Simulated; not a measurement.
# Zr3Sn: the cost of one run

Computed with an electronic-structure code (reference: DFT PBE, plane waves, PAW, scalar-relativistic, no spin polarisation, unless a step's input says otherwise).

### 1 The structure to begin with

The structure is cubic, space group Pm-3n (No. 223). Conventional cell: a = 5.599 Å, b = 5.599 Å, c = 5.599 Å, α = 90.00°, β = 90.00°, γ = 90.00°. Sn (site symmetry m-3) is surrounded by 12 Zr at 3.13 Å. Zr (site symmetry -4m2) has 2 Zr at 2.80 Å and 4 Sn at 3.13 Å as nearest neighbours.

Structure file:

```cif
data_structure
_symmetry_space_group_name_H-M 'Pm-3n'
_symmetry_Int_Tables_number 223
_cell_length_a 5.5986
_cell_length_b 5.5986
_cell_length_c 5.5986
_cell_angle_alpha 90.000
_cell_angle_beta 90.000
_cell_angle_gamma 90.000
_cell_volume 175.48
loop_
_atom_site_label
_atom_site_type_symbol
_atom_site_symmetry_multiplicity
_atom_site_Wyckoff_symbol
_atom_site_fract_x
_atom_site_fract_y
_atom_site_fract_z
_atom_site_occupancy
Sn1 Sn 2 a 0.00000 0.00000 0.00000 1
Zr1 Zr 6 c 0.25000 0.00000 0.50000 1
```

### 2 Reference

Contents of input.yaml:

```yaml
crystal:
  lattice:
    - [5.598554, 0.0, 0.0]
    - [0.0, 5.598554, 0.0]
    - [0.0, 0.0, 5.598554]
  atoms:
    - { symbol: Sn, position: [0.0, 0.0, 0.0] }
    - { symbol: Sn, position: [0.5, 0.5, 0.5] }
    - { symbol: Zr, position: [0.25, 0.0, 0.5] }
    - { symbol: Zr, position: [0.5, 0.75, 0.0] }
    - { symbol: Zr, position: [0.75, 0.0, 0.5] }
    - { symbol: Zr, position: [0.5, 0.25, 0.0] }
    - { symbol: Zr, position: [0.0, 0.5, 0.75] }
    - { symbol: Zr, position: [0.0, 0.5, 0.25] }
  symmetry: { tolerance: 0.0003 }
kpoints:
  mp_grid: { grid: [3, 3, 3], shift: [0, 0, 0] }
magnetization:
  spin_polarized: false
scf:
  occupations: { method: fermi_dirac }
hamiltonian:
  pseudopotentials: { kind: paw }
  xc: pbe
basis:
  ecutwfc: 420
output:
  forces: true
  stress: true
  eigenvalues: true
```

Command:

```bash
$ dft run input.yaml --threads 1 --pin off --max-ram 2560MiB --backend cpu --events-out ev --progress --plain --runs-dir out
```

What time and memory should one allow on 1 thread of AMD EPYC 9R45 (Zen 5), shared host?

About 1.4 s, with a peak of 0.53 GiB.
